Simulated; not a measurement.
LiO: equation of state with r2SCAN

Crystal: LiO.

```
O Li
1.0
     2.67161    0.00000    0.00000
     0.00000    2.67161    0.00000
     0.00000    0.00000    2.13188
O Li
1 1
Direct
  0.50000 0.50000 0.50000
  0.00000 0.00000 0.00000
```

The cell comes from a database or a generator and needn't be the stable form of this composition.

* Program: an electronic-structure code
* Task: equation of state
* Functional: r2SCAN
* Potentials or basis: all-electron LAPW, scalar-relativistic
* Basis error allowed: 0.001 eV/atom
* k mesh: 10 × 10 × 12
* Occupations: fermi-dirac, width 0.05 eV
* Spin: no spin polarisation

```
Equilibrium volume                        : 7.17 Å³/atom (rough: see the caveat)
Bulk modulus at fixed shape and positions : 109 GPa (rough)
```

Energy against volume, from the lowest point:
```
volume (Å³/atom)  energy (meV/atom)
           7.152               0.00
           7.304               0.86
           7.456               3.70
           7.608               8.33
           7.760              14.55
           7.912              22.21
           8.065              31.13
```

It used 250 s of CPU time on 1 thread of Intel(R) Xeon(R) Processor @ 2.50GHz (Skylake/Cascade Lake), on a shared host, which was overloaded at the time.

Caveat: the minimum lies near or beyond the end of the volumes run; the cell was scaled at fixed shape and fractional positions, which overstates the stiffness of a crystal with free parameters, most of all of layers and chains.
